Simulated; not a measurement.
# SrZn2Sb2: further runs on the relaxed cell

An exercise on one series of results from a longer session: the logs are not shown, and one member is left open.

Method: DFT PBEsol, scalar-relativistic, plane waves, PAW.

1 further run of the same task is left out (set aside as unsound or not needed). Runs told in other sessions of the task aren't counted.

### The structure to begin with

It takes space group P-3m1 (No. 164, trigonal). Conventional cell: a = 4.474 Å, b = 4.474 Å, c = 7.609 Å, α = 90.00°, β = 90.00°, γ = 120.00°. Around Sr (site symmetry -3m) lie 6 Sb at 3.30 Å. Zn (site symmetry 3m) has 4 Sb at 2.68 to 2.77 Å in its first shell of neighbours. Around Sb (site symmetry 3m) lie 4 Zn at 2.68 to 2.77 Å and 3 Sr at 3.30 Å.

As a file:

```
Sr Zn Sb
1.0
     4.47362    0.00000    0.00000
    -2.23681    3.87427    0.00000
     0.00000    0.00000    7.60892
Sr Zn Sb
1 2 2
Direct
  0.00000 0.00000 0.00000
  0.33333 0.66667 0.63415
  0.66667 0.33333 0.36585
  0.33333 0.66667 0.26997
  0.66667 0.33333 0.73003
```

It is the result of an earlier relaxation at this level (volume 26.38 Å³/atom; gap on the mesh: none (metal)).

Set-up of the first run:

File input.yaml:

```yaml
crystal:
  lattice:
    - [4.4284250017, 0.0, 0.0]
    - [-2.2142125008, 3.8351285502, 0.0]
    - [0.0, 0.0, 7.5320537425]
  atoms:
    - { symbol: Sr, position: [0.0, 0.0, 0.0] }
    - { symbol: Zn, position: [0.3333333333, 0.6666666667, 0.6341520462] }
    - { symbol: Zn, position: [0.6666666667, 0.3333333333, 0.3658479538] }
    - { symbol: Sb, position: [0.3333333333, 0.6666666667, 0.2699683424] }
    - { symbol: Sb, position: [0.6666666667, 0.3333333333, 0.7300316576] }
basis:
  ecutwfc: 420
kpoints:
  mp_grid: { grid: [12, 12, 6] }
hamiltonian:
  xc: pbesol
scf:
  occupations: { method: gaussian, width: 0.1 }
output:
  forces: true
  stress: true
  eigenvalues: true
relax:
  adjacent_minimum: "off"
  f_tol: 0.01
  max_steps: 30
  cell: { stress_tol: 0.1, fix: [volume] }
```

Run with:

```bash
dft run input.yaml --threads 1 --pin off --max-ram 2560MiB --backend cpu --events-out ev --progress --plain --runs-dir out
```

Among the steps run: Volume × 0.97; Point at V/V0 = 1.03; The cell scaled to 0.94 of its volume; The cell scaled to 1.06 of its volume; The cell scaled to 0.91 of its volume; Point at V/V0 = 1.10; Point at V/V0 = 0.88.

One of the session's tables, all rows but one given; the rest of the session is left out.

It belongs to the step «Fit of the equation of state». 

| volume (Å³/atom) | energy above the lowest point (meV/atom) | pressure (GPa) |
| --- | --- | --- |
| 23.210 | 71.0 | 8.05 |
| 24.002 | ? | ? |
| 24.793 | 15.8 | 3.38 |
| 25.584 | 3.7 | 1.55 |
| 26.376 | 0.0 | 0.00 |
| 27.167 | 3.4 | -1.33 |
| 27.958 | 12.7 | -2.45 |
| 29.013 | 33.1 | -3.69 |

**Question.** Estimate the row for volume (Å³/atom) = 24.002.

Worked estimate for «energy above the lowest point (meV/atom)». A straight line through the neighbours (23.210, 71.0) and (24.793, 15.8) gives 71.0 + (15.8 − 71.0) × (24.002 − 23.210) / (24.793 − 23.210) = 43.4; a parabola fitted to 3 rows on both sides gives 38.2.

The run gave: energy above the lowest point (meV/atom): 37.6; pressure (GPa): 5.52. In «energy above the lowest point (meV/atom)» the line misses by +5.8 and the parabola by +0.6.

Wall time of the runs with 5 atoms in the input, where recorded: PBEsol fixed-volume relaxation (7 runs), 2.4 to 3 min each; PBEsol cell relaxation, 3.8 min. They ran on one thread of Arm Neoverse V1. The times give a sense of scale, and aren't a controlled comparison. The hosts were shared, so the times are rough. The program was a development build.
